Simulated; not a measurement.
# MnI2 (P-3m1): the held moment from field and pressure

```yaml
crystal:
  lattice:
    - [4.16000, 0.00000, 0.00000]
    - [-2.08000, 3.60267, 0.00000]
    - [0.00000, 0.00000, 6.82000]
  atoms:
    - { symbol: Mn, position: [0.00000, 0.00000, 0.00000] }
    - { symbol: I, position: [0.33333, 0.66667, 0.25000] }
    - { symbol: I, position: [0.66667, 0.33333, 0.75000] }
```

Geometry: a structure as deposited in COD (the entry's cell lengths or inner coordinates differ somewhat from later room-temperature determinations); nothing is relaxed.

Functional, mesh and filling: LDA, 9×9×5 k mesh, Fermi–Dirac smearing of 0.05 eV. PAW means the program on its default frozen-core files. Site moments are integrated in spheres about the atoms. Start moments (μB): Mn1 4.

The free run ends with 5.00 μB per cell. Further runs hold the cell's moment M by two Fermi levels; B is half their difference over μB, positive where the field raises M. Some of them:

```csv
M (μB/cell),B (T),ΔF over the free run (meV/cell),pressure (GPa)
4.25,-11128,420.3,-5.7
5.50,35061,929.4,-2.9
6.00,38832,2001.0,-1.5
```

Problem. Another run of the series gave B (T) = -5153, ΔF over the free run (meV/cell) = 2103.0, pressure (GPa) = -9.9. Which moment was held?
A. 1.25
B. 6.75
C. 2.50
D. 3.50

Solution. A. M (μB/cell) = 1.25.

Problem. Another run of the series gave B (T) = -9856, ΔF over the free run (meV/cell) = 1537.0, pressure (GPa) = -9.1. Which moment was held?
A. 1.25
B. 6.75
C. 3.50
D. 2.50

Solution. D. M (μB/cell) = 2.50.

The whole series:

```tsv
M (μB/cell)	B (T)	ΔF over the free run (meV/cell)	pressure (GPa)
1.25	-5153	2103.0	-9.9
2.50	-9856	1537.0	-9.1
3.50	-11376	914.3	-7.3
4.25	-11128	420.3	-5.7
5.50	35061	929.4	-2.9
6.00	38832	2001.0	-1.5
6.75	43332	3785.6	1.5
```

The PAW files were made with PBE; the program remakes their cores once for the run's functional and then keeps them frozen. The runs typed with the search for lower states off end where their start leads. Spin–orbit coupling is left out although heavy atoms are present. The magnetic state is the one that this cell and start allow. It needn't be the compound's measured order, which may need a larger cell or be absent.

Time and hardware: 8 timed runs behind this (inputs of 3 atoms) needed 6.3 to 7.8 s of wall time each (median 6.9 s), on 2 threads of Intel Xeon Platinum 8488C (Sapphire Rapids). Launch command: `dft run input.yaml --threads 2 --pin off --max-ram 6144MiB --backend cpu --events-out ev --progress --plain --runs-dir out`. The hosts were shared, and the program was a development build.
